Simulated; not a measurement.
The system is TaS2.

```
Ta S
1.0
     3.33852    0.00000    0.00000
    -1.66926    2.89124    0.00000
     0.00000    0.00000   12.55107
Ta S
2 4
Direct
  0.00000 0.00000 0.75000
  0.00000 0.00000 0.25000
  0.33333 0.66667 0.37347
  0.66667 0.33333 0.87347
  0.66667 0.33333 0.62653
  0.33333 0.66667 0.12653
```

The cell is a database's computed one.

```yaml
Program: an electronic-structure code
Task: relaxation of cell and atoms
Functional: PBE
Potentials_or_basis: built-in PAW
Cutoff: "420 eV (not typed: the program's choice for these potentials)"
k_mesh: 9 × 9 × 3
Occupations: fermi-dirac, width 0.05 eV
Spin: no spin polarisation
```

At the start: volume 20.19 Å³/atom.

Problem. Where does the relaxation end?

Solution. It ends after 11 steps and the volume is 22.42 Å³/atom (+11.0 %); space group P6_3/mmc (No. 194, to 0.05 Å).

Step by step:
| step | energy change (eV) | largest force (eV/Å) | volume (Å³) |
| --- | --- | --- | --- |
| 1 | 0.0000 | 0.1969 | 121.15 |
| 2 | -0.0183 | 0.1661 | 124.59 |
| 3 | -0.0271 | 0.0054 | 128.98 |
| 4 | -0.0303 | 0.0383 | 129.94 |
| 5 | -0.0311 | 0.0017 | 131.10 |
| 6 | -0.0312 | 0.0008 | 131.84 |
| 7 | -0.0312 | 0.0015 | 132.42 |
| 8 | -0.0347 | 0.0012 | 132.42 |
| 9 | -0.0348 | 0.0038 | 133.96 |
| 10 | -0.0348 | 0.0006 | 134.52 |
| 11 | -0.0351 | 0.0007 | 134.52 |

Final structure:
```
CELL_PARAMETERS angstrom
3.34134 0.00000 0.00000
-1.67067 2.89369 0.00000
0.00000 0.00000 13.91277
ATOMIC_POSITIONS crystal
Ta 0.00000 0.00000 0.75000
Ta 0.00000 0.00000 0.25000
S 0.33333 0.66667 0.36229
S 0.66667 0.33333 0.86229
S 0.66667 0.33333 0.63771
S 0.33333 0.66667 0.13771
```

Caveat: the plane-wave basis is chosen anew once the cell has moved, so the energies of steps on either side of that aren't comparable; this functional lacks dispersion, which binds the layers, so the pressure and a relaxed spacing across them are unreliable.

Time and hardware: the PBE cell relaxation behind this (6 atoms in its input) needed 63 s of wall time on 2 threads of Intel Xeon at 2.5 GHz (Skylake/Cascade Lake), with a peak memory of 0.46 GiB. The command was `dft run input.yaml --threads 2 --pin off --max-ram 5632MiB --backend cpu --events-out ev --progress --plain --runs-dir out`. The host was shared, and the program was a development build.
